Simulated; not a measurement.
TlBi2:

```xyz
3
Lattice="5.7087 0.0000 0.0000 -2.8543 4.9438 0.0000 0.0000 0.0000 3.3938" Properties=species:S:1:pos:R:3 pbc="T T T"
Bi    0.0000    3.2959    1.6969
Bi    2.8543    1.6479    1.6969
Tl    0.0000    0.0000    0.0000
```

The cell is a database's computed one.

* Program: an electronic-structure code
* Task: relaxation of cell and atoms
* Functional: RPBE
* Dispersion: D4
* Potentials or basis: built-in PAW
* Cutoff: 420 eV (not typed: the program's choice for these potentials)
* k mesh: 6 × 6 × 8
* Occupations: fermi-dirac, width 0.05 eV
* Spin: no spin polarisation

At the start: volume 31.93 Å³/atom.

Task: Where does the relaxation end?

Result: It ends after 4 steps and the volume is 30.92 Å³/atom (-3.2 %); space group P6/mmm (No. 191, to 0.05 Å).

The path:
| step | energy change (eV) | largest force (eV/Å) | volume (Å³) |
| --- | --- | --- | --- |
| 1 | 0.0000 | 0.0000 | 95.78 |
| 2 | -0.0141 | 0.0000 | 92.38 |
| 3 | -0.0143 | 0.0000 | 92.75 |
| 4 | -0.0136 | 0.0000 | 92.75 |

Final structure:
```cif
data_structure
_symmetry_space_group_name_H-M 'P 1'
_symmetry_Int_Tables_number 1
_cell_length_a 5.6540
_cell_length_b 5.6540
_cell_length_c 3.3501
_cell_angle_alpha 90.000
_cell_angle_beta 90.000
_cell_angle_gamma 120.000
_cell_volume 92.75
loop_
_atom_site_label
_atom_site_type_symbol
_atom_site_fract_x
_atom_site_fract_y
_atom_site_fract_z
_atom_site_occupancy
Bi1 Bi 0.33333 0.66667 0.50000 1
Bi2 Bi 0.66667 0.33333 0.50000 1
Tl1 Tl 0.00000 0.00000 0.00000 1
```

Caveat: the plane-wave basis is chosen anew once the cell has moved, so the energies of steps on either side of that aren't comparable; pairwise dispersion overbinds metals, which lowers pressure and volume; the PAW data sets come from PBE, with cores solved anew for the run's functional, which leaves a small shift of forces and pressure.

Cost: the RPBE+D4 cell relaxation behind this (3 atoms in its input) took 11 s (wall time) on 2 threads of Arm Neoverse V1, with a peak memory of 0.41 GiB. Launch command: `dft run input.yaml --threads 2 --pin off --max-ram 5632MiB --backend cpu --events-out ev --progress --plain --runs-dir out`. The host was shared with other jobs. The program was a development build.
